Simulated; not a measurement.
# Formation energy of HCl

Level of theory: DFT, PBE, scalar-relativistic, no spin polarisation; plane waves to 420 eV with PAW datasets, Γ-centred 12×12×12 mesh, 0.05 eV Gaussian smearing; PAW files: the program's generated set soft_2.

The chain of runs began from a cell as deposited in COD, expanded in volume. The relaxation changed the space group from Fmmm to I4/mmm (read at 0.02 Å), so the results may not describe the measured structure.

It takes space group I4/mmm (No. 139, tetragonal). Conventional cell: a = 5.812 Å, b = 5.812 Å, c = 3.077 Å, α = 90.00°, β = 90.00°, γ = 90.00°. Around H (site symmetry 4/mmm) lie 2 Cl at 1.54 Å. Around Cl (site symmetry 4/mmm) lie 2 H at 1.54 Å. (Neighbours are counted to 15 % beyond the shortest distance.)

The elements were computed in their standard states (gases as isolated molecules) with the same datasets, cutoff and functional. Total energies depend on the potentials used, so only differences within one code and one set of settings carry meaning.

Energy of the relaxed cell (2 atoms, smearing extrapolated to zero): -1095.755 eV. Elements, in eV/atom: H -15.872, Cl -1079.444.

Question: What is the formation energy?

Answer: [-1095.755 − (1 × -15.872 + 1 × -1079.444)] / 2 = -0.22 eV/atom, or -21 kJ per mole of atoms.

The value is for 0 K, without zero-point energy and without any correction for the binding of gas molecules. Uncorrected semilocal values for oxides, chalcogenides and halides often miss by tenths of an eV an atom. A negative value shows stability against the elements alone, not against other compounds or structures.

Run time: a run of the PBE single point behind this (2 atoms in its input) needed 10 s of wall time on 4 threads of Arm Neoverse V2, with a peak memory of 0.59 GiB. Launch command: `dft run input.yaml --threads 4 --pin off --max-ram 7168MiB --backend cpu --events-out ev --progress --plain --runs-dir out`. The host was shared, so the time is rough. The program was a development build.
